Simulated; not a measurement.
# Li3Sb: where the heat goes in a short trajectory

Theory: DFT PBE, scalar-relativistic, plane waves, PAW. Settings: plane waves to 420 eV, k-mesh 2×2×2 (shifted by 0.5, 0.5, 0.5 steps), Fermi–Dirac smearing 0.02 eV. The mesh is coarse. No spin polarisation.

16 atoms start on the lattice sites below (V = 282.2 Å³, 1.00 times the source cell's; static pressure -0.22 GPa, largest force component 0.00 eV/Å) with velocities drawn for 200 K; Nosé–Hoover thermostat aiming at the same temperature, fixed cell, 70 steps of 3 fs.

```xyz
16
Lattice="6.5590 0.0000 0.0000 0.0000 -6.5590 0.0000 0.0000 0.0000 -6.5590" Properties=species:S:1:pos:R:3 pbc="T T T"
Li    3.2795    0.0000    0.0000
Li    0.0000   -3.2795    0.0000
Li    0.0000    0.0000   -3.2795
Li    3.2795   -3.2795   -3.2795
Li    1.6398   -1.6398   -1.6398
Li    4.9192   -4.9192   -1.6398
Li    4.9192   -1.6398   -4.9192
Li    1.6398   -4.9192   -4.9192
Li    4.9192   -4.9192   -4.9192
Li    1.6398   -1.6398   -4.9192
Li    1.6398   -4.9192   -1.6398
Li    4.9192   -1.6398   -1.6398
Sb    0.0000   -3.2795   -3.2795
Sb    3.2795    0.0000   -3.2795
Sb    3.2795   -3.2795    0.0000
Sb    0.0000    0.0000    0.0000
```

| t (fs) | T (K) | kinetic energy (meV/atom) | potential energy over the first frame (meV/atom) | P with the kinetic part (GPa) |
| --- | --- | --- | --- | --- |
| 0.0 | 200 | 24.2 | 0.0 | -0.06 |
| 15.0 | 113 | 13.7 | 10.6 | 0.08 |
| 30.0 | 58 | 7.0 | 17.6 | 0.20 |
| 45.0 | 118 | 14.3 | 10.7 | 0.14 |
| 60.0 | 102 | 12.3 | 13.8 | 0.16 |
| 75.0 | 75 | 9.1 | 18.0 | 0.21 |
| 90.0 | 130 | 15.8 | 12.6 | 0.21 |
| 105.0 | 151 | 18.4 | 11.9 | 0.27 |
| 120.0 | 114 | 13.8 | 17.9 | 0.38 |
| 135.0 | 116 | 14.0 | 18.6 | 0.38 |
| 150.0 | 143 | 17.3 | 16.3 | 0.33 |
| 165.0 | 150 | 18.2 | 16.6 | 0.34 |
| 180.0 | 151 | 18.3 | 17.5 | 0.40 |
| 195.0 | 147 | 17.8 | 19.1 | 0.46 |
| 210.0 | 160 | 19.4 | 18.5 | 0.44 |

T counts 3N − 3 degrees of freedom. Means over every step of the second half, not only the rows shown: T = 139 K, kinetic energy 16.9 meV/atom, potential energy 17.3 meV/atom, P = 0.38 GPa.

Task: Does the potential energy follow equipartition for harmonic vibrations?

Result: In a harmonic crystal each vibration holds as much potential as kinetic energy on average, here 16.9 meV/atom. The run has 17.3, a ratio of 1.03. That is near one, as for a crystal vibrating about its sites. The time step adds a little: a Verlet scheme lowers a mode's mean kinetic energy against its potential energy by the factor 1 − (ωΔt)²/4. So short a run gives a rough mean. T is still well under the temperature that the thermostat aims for.

Task: Split the rise of pressure into the kinetic part and the rest. Can a thermal Grüneisen parameter be estimated?

Result: The program counts the kinetic part as N k_B T/V = 0.11 GPa. The pressure lies 0.60 GPa over the static one in all, so the forces add 0.49 GPa. For a harmonic mode with ω ∝ V^(−γ) and an amplitude that scales with the cell, the forces add (2γ − 2/3)U/V, which needs no equipartition; when U equals the kinetic energy K, this and the kinetic part 2K/(3V) sum to the Mie–Grüneisen γE_th/V. With U = N × 17.3 meV, γ = 1/3 + V ΔP_forces/(2U) = 1.88, for harmonic vibrations a mean over the modes weighted by their potential energy, for uniform scaling of the cell (in a layered or otherwise anisotropic crystal this differs from γ under hydrostatic pressure). Most solids fall between 1 and 3, and tetrahedral, framework and layered ones often lower; anharmonic motion and pressure swings in a cell of 16 atoms make this value uncertain by tenths or more.

Wall times with 16 atoms in the input: PBE single point, 2.2 s; PBE dynamics run, 99 s. They ran on 4 threads (processor not recorded). Launch command: `dft run input.yaml --threads 4 --pin off --max-ram 5120MiB --backend cpu --events-out ev --progress --plain --runs-dir out`. The times give a sense of scale, and aren't a controlled comparison. The program was a development build.
